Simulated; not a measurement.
A crystal relaxed with r2SCAN in a plane-wave code has space group I4_1/a:1 (No. 88) and a = 4.969 Å, c = 10.992 Å.

```
atom  site       x       y       z
  Lu    4b  0.5000  0.5000  0.0000
   V    4a  0.0000  0.0000  0.0000
  Xx   16f  0.7440  0.8497  0.0811
```

The r2SCAN gap is direct at Γ: 2.94 eV. HSE06 gives a direct gap of 4.18 eV at Γ. With PBE the gap is 2.60 eV and direct, at Γ. Meshes: r2SCAN 8×8×8, HSE06 4×4×4, PBE 8×8×8.

Q: Which element is Xx?
A. O
B. Te
C. Se
D. S

A: A. Xx is O: LuVO4 (I4_1/a) from a database of computed structures. Lu has 8 O at 2.30–2.34 Å; V has 4 O at 1.72 Å; O has 1 V at 1.72 Å and 2 Lu at 2.30–2.34 Å.

Calculated for a static, non-magnetic cell.

The runs are scalar-relativistic, without spin-orbit coupling.

The meshes of the hybrids are coarse, so their gaps aren't converged to the digits shown.

Timing: 7 timed runs behind this (inputs of 12 atoms) needed 22 s to 4.2 min of wall time each (median 87 s), on 4 threads of Arm Neoverse V1. The hosts were shared with other jobs. The program was a development build.
